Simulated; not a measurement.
Runs of the program on Al2O3. The structure is trigonal, space group R-3 (No. 148). The conventional cell has a = 4.798 Å, b = 4.798 Å, c = 13.388 Å, α = 90.00°, β = 90.00°, γ = 120.00°. Around Al (site symmetry 3) lie 6 O at 1.83 to 2.00 Å. Around Al (site symmetry -3) lie 6 O at 1.92 Å. Around Al (site symmetry -3) lie 6 O at 1.91 Å. O (site symmetry 1) is surrounded by 4 Al at 1.83 to 2.00 Å. Measurements of this composition are mostly on another form, of space group No. 167.

| task | level | cell | cutoff (eV) | points for each segment of the path | gap on the mesh (eV) | pressure (GPa) | relaxed volume (Å³/atom) | largest force (eV/Å) |
| --- | --- | --- | --- | --- | --- | --- | --- | --- |
| relaxation of cell and atoms | LDA | relaxed | 420 | - | 6.18 | 0.0 | 8.74 | - |
| band structure | r2SCAN | as given | 500 | 10 | 6.94 | 0.8 | - | 0.04 |
| relaxation of cell and atoms | BLYP | relaxed | 420 | - | (a) | 0.0 | 9.37 | - |
| band structure | PBEsol | as given | 420 | 10 | (b) | (c) | - | 0.15 |

Alike in all rows: potentials or basis built-in PAW; no spin polarisation; k mesh 7 × 7 × 7; smearing fermi-dirac 0.05 eV.

**Question.** Estimate the missing entries.

**Answer.** (a) 5.67; (b) 5.96; (c) 2.8.

Caveats: the PAW data sets come from PBE, with cores solved anew for the run's functional, which leaves a small shift of forces and pressure; odd divisions of the mesh miss points on the zone boundary, where band edges often lie, so the gap on the mesh can be too wide (some runs); the plane-wave basis is chosen anew once the cell has moved, so the energies of steps on either side of that aren't comparable (some runs).

A k mesh can miss the band edges.

Runs at the PBE level aren't shown here.

Wall times with 10 atoms in the input: PBEsol band structure, 7.4 s; r2SCAN band structure, 15 s; LDA cell relaxation, 21 s; BLYP cell relaxation, 30 s. They ran on 4 threads of Arm Neoverse V1 or Arm Neoverse V2. Launch command: `dft run input.yaml --threads 4 --pin off --max-ram 11264MiB --backend cpu --events-out ev --progress --plain --runs-dir out`. The times give a sense of scale, and aren't a controlled comparison. The hosts were shared, and the program was a development build.
